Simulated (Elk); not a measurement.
CaSe under changes of volume

One of the cells (26.346 Å³/atom); the others are scaled copies at fixed shape and fractional positions:

```
Se Ca
1.0
     0.00000    2.97558    2.97558
     2.97558    0.00000    2.97558
     2.97558    2.97558    0.00000
Se Ca
1 1
Cartesian
  2.9756 2.9756 2.9756
  0.0000 0.0000 0.0000
```

```yaml
Program: Elk 11.2.3 (patched build)
Functional: PBEsol
Potentials_or_basis: APW+lo converged
rgkmax: 10
k_mesh: 8 × 8 × 8
Occupations: fermi-dirac, width 0.05 eV
Spin: no spin polarisation
```

| volume (Å³/atom) | energy over the lowest point (meV/atom) | gap on the mesh (eV) |
| --- | --- | --- |
| 24.280 | 6.62 | 1.77 |
| 24.796 | ? | ? |
| 25.313 | 0.00 | 1.88 |
| 26.346 | 7.02 | 1.98 |
| 26.863 | 14.81 | 2.02 |
| 27.379 | 25.10 | 2.06 |

**Question.** What does the run at 24.796 Å³/atom give?

**Answer.** Energy over the lowest point 1.42 meV/atom; gap on the mesh 1.83 eV.

Worked out: A Birch-Murnaghan fit of order 3 (a polynomial in V^(-2/3)) to the other rows has its minimum at 25.26 Å³/atom with B0 = V·E''(V) = 52 GPa and B' = 4.1. It gives 1.43 meV/atom at 24.796 Å³/atom, against the run's 1.42. A straight line through the other rows of the gap, of slope 2.42 eV per unit of ln V, gives 1.83 eV, against the run's 1.83.

Energies are extrapolated to zero smearing.

A mesh can miss the band edges. Spin-orbit coupling on Se is left out.

Timing: 6 timed runs behind this (PBEsol equation of state; inputs of 2 atoms) took 22 to 29 s of wall time each (median 24 s), on 4 threads of Arm Neoverse V2. Launch command: `OMP_NUM_THREADS=4 elk`. The hosts were shared with other jobs.
